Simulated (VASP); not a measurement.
A run of VASP 6.6.1 is set up as follows.

File INCAR:

```
SYSTEM = ZrH2
PREC = Accurate ; ENCUT = 600
EDIFF = 1E-7 ; ISMEAR = -1
SIGMA = 0.05 ; LREAL = .False.
LASPH = .True. ; NELM = 80
ALGO = Fast ; ISIF = 3
LWAVE = .False. ; LCHARG = .False.
GGA = PE ; IBRION = 2
NSW = 40 ; EDIFFG = -0.005
PSTRESS = 50
```

File KPOINTS:

```
regular mesh
0
Gamma
  10 10 10
  0 0 0
```

File POSCAR:

```
ZrH2
1.0
    0.0000000000      2.4092250000      2.4092250000
    2.4092250000      0.0000000000      2.4092250000
    2.4092250000      2.4092250000      0.0000000000
Zr H
1 2
Direct
    0.0000000000      0.0000000000      0.0000000000
    0.2500000000      0.2500000000      0.2500000000
    0.7500000000      0.7500000000      0.7500000000
```

Potentials or basis: VASP PAW PBE potentials, release 64 (Zr_sv, H).

Launch:

```console
$ cat potpaw_PBE.64/Zr_sv/POTCAR potpaw_PBE.64/H/POTCAR > POTCAR
$ mpirun -np 1 vasp_std > vasp.out
```

**Question.** Estimate the relaxed cell.

**Answer.** a = 3.361 Å, b = 3.361 Å, c = 3.361 Å, α = 60.00°, β = 60.00°, γ = 60.00°.

**Question.** Estimate the relaxed volume.

**Answer.** 8.95 Å³/atom.

**Question.** Predict the space group after relaxing (to 0.05 Å).

**Answer.** Fm-3m (No. 225).

**Question.** Estimate the band gap on the k mesh.

**Answer.** None (metal or under the smearing width).

Final structure:
```
CELL_PARAMETERS angstrom
0.00000 2.37676 2.37676
2.37676 0.00000 2.37676
2.37676 2.37676 0.00000
ATOMIC_POSITIONS crystal
Zr 0.00000 0.00000 0.00000
H 0.25000 0.25000 0.25000
H 0.75000 0.75000 0.75000
```

Caveat: the cell is relaxed towards a set pressure, so the enthalpy falls and the energy may rise.

Time and hardware: the PBE cell relaxation behind this (3 atoms in its input) took 2.9 min of wall time on one MPI rank of Intel Xeon Platinum 8259CL (Skylake/Cascade Lake). The host was shared with other jobs.
